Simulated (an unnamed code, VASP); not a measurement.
SrTe: VASP beside the unnamed code

```
Sr Te
1.0
     4.08792    0.03577    0.00000
     0.03577    4.08792    0.00000
     0.00000    0.00000    4.08792
Sr Te
1 1
Cartesian
  0.0000 0.0000 0.0000
  2.0618 2.0618 2.0440
```

Change from the starting cell: strain +0.0175 x Voigt [0, 0, 0, 0, 0, 1], atoms carried along.

Alike in both runs: task single point; functional PBEsol; k mesh 8 × 8 × 8; occupations gaussian, width 0.03 eV; no spin polarisation.

|  | VASP | unnamed code |
| --- | --- | --- |
| version | VASP 6.6.1 | unnamed code |
| potentials or method | VASP PAW PBE potentials, release 64 (Sr_sv, Te) | scalar-relativistic, plane waves, PAW |
| plane-wave cutoff (eV) | 520 | 420 |
| valence electrons in the cell | 16 | 26 |

The unnamed code gave:

- gap on the k mesh at the Fermi level (eV): 0.40
- least direct gap on the mesh (eV): 0.40
- pressure (GPa): -1.9

Estimate VASP's values.

gap on the k mesh at the Fermi level (eV): 0.38; least direct gap on the mesh (eV): 0.38; pressure (GPa): -1.7.

The two sets of potentials don't hold the same shells in valence.

Caveats: the PAW data sets were made with another functional, which shifts forces and pressure a little (VASP); spin-orbit coupling is left out, which moves the levels of the heavy elements. A k mesh can miss the band edges.
